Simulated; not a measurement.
# Na2Te, vacancy hop by nudged elastic band

Launch command:

```bash
dft run input.yaml --threads 4 --pin off --max-ram 8192MiB --backend cpu --events-out ev --progress --plain --runs-dir out
```

Input:

```yaml
crystal:
  lattice:
    - [0.0, 7.390314, 7.390314]
    - [7.390314, 0.0, 7.390314]
    - [7.390314, 7.390314, 0.0]
  atoms:
    - { symbol: Te, position: [0.00310243, -0.00102703, -0.00044079] }
    - { symbol: Na, position: [0.12264557, 0.12773462, 0.12582023] }
    - { symbol: Na, position: [0.37466358, 0.36944117, 0.37782699] }
    - { symbol: Te, position: [-0.00173491, 0.00013924, 0.49915374] }
    - { symbol: Na, position: [0.12937879, 0.11927704, 0.62582875] }
    - { symbol: Na, position: [0.37551888, 0.37972591, 0.87196598] }
    - { symbol: Te, position: [0.00318648, 0.49627358, 0.00059806] }
    - { symbol: Na, position: [0.12876298, 0.62430649, 0.12586889] }
    - { symbol: Te, position: [-0.00259614, 0.50247334, 0.50094062] }
    - { symbol: Na, position: [0.1233928, 0.62393958, 0.62777721] }
    - { symbol: Na, position: [0.37548314, 0.87689383, 0.87448457] }
    - { symbol: Te, position: [0.50117653, 0.00155421, 0.00033081] }
    - { symbol: Na, position: [0.62280134, 0.13056037, 0.12413622] }
    - { symbol: Na, position: [0.87710655, 0.37252059, 0.37800622] }
    - { symbol: Te, position: [0.49939451, 0.00055615, 0.49785571] }
    - { symbol: Na, position: [0.62374725, 0.12746254, 0.6261329] }
    - { symbol: Na, position: [0.87535233, 0.37955367, 0.8687383] }
    - { symbol: Te, position: [0.5027229, 0.49859868, -0.00284195] }
    - { symbol: Na, position: [0.62384013, 0.62365319, 0.12922609] }
    - { symbol: Na, position: [0.87541845, 0.87724955, 0.37050786] }
    - { symbol: Te, position: [0.50454877, 0.50137551, 0.49540415] }
    - { symbol: Na, position: [0.623284, 0.6289233, 0.62541021] }
    - { symbol: Na, position: [0.87417031, 0.87878988, 0.87483394] }
kpoints:
  mp_grid: { grid: [2, 2, 2] }
magnetization:
  spin_polarized: false
scf:
  occupations: { method: fermi_dirac, width: 0.1 }
hamiltonian:
  pseudopotentials: { kind: paw }
  xc: pbe
basis:
  ecutwfc: 420
neb:
  images: 5
  relax_end_points: true
  climbing: true
  f_tol: 0.05
  max_iterations: 40
  order_check: false
  final_atoms:
    - { symbol: Te, position: [0.00310243, -0.00102703, -0.00044079] }
    - { symbol: Na, position: [0.12264557, 0.12773462, 0.12582023] }
    - { symbol: Na, position: [0.37466358, 0.36944117, 0.37782699] }
    - { symbol: Te, position: [-0.00173491, 0.00013924, 0.49915374] }
    - { symbol: Na, position: [0.12937879, 0.11927704, 0.62582875] }
    - { symbol: Na, position: [0.37551888, 0.37972591, 0.87196598] }
    - { symbol: Te, position: [0.00318648, 0.49627358, 0.00059806] }
    - { symbol: Na, position: [0.12876298, 0.62430649, 0.12586889] }
    - { symbol: Te, position: [-0.00259614, 0.50247334, 0.50094062] }
    - { symbol: Na, position: [0.1233928, 0.62393958, 0.62777721] }
    - { symbol: Na, position: [0.37548314, 0.87689383, 0.87448457] }
    - { symbol: Te, position: [0.50117653, 0.00155421, 0.00033081] }
    - { symbol: Na, position: [0.37112849, -0.12314098, 0.3778953] }
    - { symbol: Na, position: [0.87710655, 0.37252059, 0.37800622] }
    - { symbol: Te, position: [0.49939451, 0.00055615, 0.49785571] }
    - { symbol: Na, position: [0.62374725, 0.12746254, 0.6261329] }
    - { symbol: Na, position: [0.87535233, 0.37955367, 0.8687383] }
    - { symbol: Te, position: [0.5027229, 0.49859868, -0.00284195] }
    - { symbol: Na, position: [0.62384013, 0.62365319, 0.12922609] }
    - { symbol: Na, position: [0.87541845, 0.87724955, 0.37050786] }
    - { symbol: Te, position: [0.50454877, 0.50137551, 0.49540415] }
    - { symbol: Na, position: [0.623284, 0.6289233, 0.62541021] }
    - { symbol: Na, position: [0.87417031, 0.87878988, 0.87483394] }
```

Origin of the cell: a database entry, scaled a little.

The cell is 2×2×2 cells of Na2Te with one Na taken out; atom 13 (Na) hops into the empty site, 3.73 Å away before the end points are relaxed. All atoms were shaken by about 0.02 Å first.

Output (shortened):

```
SCF iter   1: F=—  HF=-78156.070023 eV  Δρ=2.67e-3  dr2=3.54e-1  defer=5
SCF iter   2: F=—  HF=-78156.006662 eV  Δρ=2.62e-3  dr2=3.73e-1  defer=141
SCF iter   3: F=—  HF=-78155.952719 eV  Δρ=7.09e-4  dr2=2.85e-2  defer=141
[… 4 lines left out …]
SCF iter   8: F=—  HF=-78155.946525 eV  Δρ=3.23e-6  dr2=3.16e-7  defer=138
SCF iter   9: F=—  HF=-78155.946525 eV  Δρ=1.65e-6  dr2=1.15e-7
SCF iter  10: F=-78155.946525 eV  HF=-78155.946525 eV  Δρ=5.00e-7  dr2=8.16e-9
NEB iter   1: max|band force component| = 7.544e-1 eV/Å  barrier→ = 0.4924 eV  barrier← = 0.4924 eV  Δτ_max = 0.1978 Å  (66 SCF iters)
NEB iter   2: max|band force component| = 1.015e-1 eV/Å  barrier→ = 0.2932 eV  barrier← = 0.2931 eV  CI = image 3  Δτ_max = 0.0580 Å  (38 SCF iters)
NEB iter   3: max|band force component| = 3.207e-2 eV/Å  barrier→ = 0.2771 eV  barrier← = 0.2771 eV  CI = image 3  Δτ_max = 0.0313 Å  (35 SCF iters)
NEB iter   4: max|band force component| = 4.374e-2 eV/Å  barrier→ = 0.2746 eV  barrier← = 0.2746 eV  CI = image 3  Δτ_max = 0.0000 Å  (7 SCF iters)
--- NEB band (7 images, 4 band iterations, 146 SCF iterations, 50 more in tests of the images' electronic states and relaxations of end points) ---
  forward barrier  = 0.274619 eV
  backward barrier = 0.274614 eV
  lagrangian_above_aufbau_ev (what the smearing adds, to first order; not taken off the barriers): saddle image -0.235096 eV, end points -0.226511 and -0.226740 eV
  climbing image's point = of an order that was not read
  energies are F+E_penalty+E_count in eV, relative to image 0
  image     s (Å)  Δ vs image 0  max|band force component| (eV/Å)
      0    0.0000      0.000000                                 —
      1    0.5856      0.069817                          1.866e-2
      2    1.1711      0.210049                          4.374e-2
  *   3    1.7663      0.274619                          4.961e-3
      4    2.3615      0.210084                          4.363e-2
      5    2.9467      0.069895                          1.864e-2
      6    3.5322      0.000005                                 —
```

The converged band:

```
image  path over all atoms (Å)  ΔF (eV)  Na x     y  z (Å)
    0                     0.00    0.000  1.85  5.54   5.40
    1                     0.59    0.070  1.85  5.54   4.87
    2                     1.17    0.210  1.85  5.54   4.29
    3                     1.77    0.275  1.85  5.54   3.70
    4                     2.36    0.210  1.85  5.54   3.11
    5                     2.95    0.070  1.85  5.54   2.53
    6                     3.53    0.000  1.85  5.54   2.00
```

Highest image (3), forces in eV/Å:

```xyz
23
Lattice="0.000 7.390 7.390 7.390 0.000 7.390 7.390 7.390 0.000" Properties=species:S:1:pos:R:3:forces:R:3 pbc="T T T" image=3
Te   -0.012    0.016   -0.062    0.000    0.000    0.003
Na    1.799    1.886    1.840   -0.002   -0.002    0.003
Na    5.508    5.596    5.565    0.002    0.002   -0.003
Te    3.712    3.682    0.076    0.000    0.000   -0.003
Na    5.508    5.596    1.839    0.002    0.002    0.003
Na    9.189    9.277    5.565   -0.002   -0.002   -0.003
Te    3.667   -0.029    3.702    0.005    0.005    0.000
Na    5.545    1.849    5.502    0.000    0.000    0.000
Te    7.423    3.727    3.702   -0.005   -0.005    0.000
Na    9.240    5.544    5.705    0.000    0.000    0.003
Na   12.935    9.239    9.094    0.000    0.000   -0.004
Te   -0.198    3.496    3.702   -0.003   -0.003    0.000
Na    1.850    5.544    3.702    0.000    0.000    0.000
Na    5.545    9.239    9.294    0.000    0.000    0.000
Te    3.898    7.592    3.702    0.003    0.003    0.000
Na    5.545    9.239    5.701    0.000    0.000    0.004
Na    9.240   12.934    9.090    0.000    0.000   -0.003
Te    3.712    3.682    7.328    0.000    0.000    0.003
Na    5.583    5.493    9.230   -0.002   -0.002    0.003
Na    9.292    9.202   12.956    0.002    0.002   -0.003
Te    7.378    7.407    7.467    0.000    0.000   -0.003
Na    9.292    9.202    9.230    0.002    0.002    0.003
Na   12.973   12.883   12.956   -0.002   -0.002   -0.003
```

Barrier of this path: 0.27 eV forwards, 0.27 eV backwards, after 4 band iterations.

Caveats: no moments, though an odd count or open d shells may carry them; no spin-orbit coupling, though heavy elements are present; the k mesh is coarse if the cell is a metal; a small cell with a neutral vacancy and no spin, whose shape can make like sites unlike; the cell is held at a rescaled volume, and strain moves barriers; the hop was drawn among near neighbours and need not be the easiest path; few images and a loose tolerance, and neither the top nor the ends were tested for their order.

The run took 9.3 min on 4 threads of Arm Neoverse V1 (shared host), peak memory 5.6 GiB, from the program's own first density.
